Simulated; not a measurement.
Input and command of a plane-wave DFT calculation:

```yaml
crystal:
  lattice:
    - [0.0, 3.2391, 3.2391]
    - [3.2391, 0.0, 3.2391]
    - [3.2391, 3.2391, 0.0]
  atoms:
    - { symbol: In, position: [0.017824404, 0.017824404, 0.017824404] }
    - { symbol: Sb, position: [0.75, 0.75, 0.75] }
basis:
  ecutwfc: 420
kpoints:
  mp_grid: { grid: [12, 12, 12] }
hamiltonian:
  xc: pbesol
scf:
  occupations: { method: gaussian, width: 0.15 }
output:
  forces: true
  stress: true
  eigenvalues: true
  write_density: true
  write_potential: true
  elf: true
  volumetric_format: npy
```

```bash
dft run input.yaml --threads 1 --pin off --max-ram 2560MiB --backend cpu --events-out ev --progress --plain --runs-dir out
```

Processor: Intel(R) Xeon(R) Processor @ 2.70GHz, 1 thread, on a host shared with other jobs.

**Question.** How long does it run, and how much memory does it take?

**Answer.** About 27 s on 1 thread of Intel(R) Xeon(R) Processor @ 2.70GHz, on a shared host, peak memory 0.54 GiB. It solves 18 bands at 189 k points (the mesh reduced by symmetry) with about 1363 plane waves, in 8 SCF iterations.
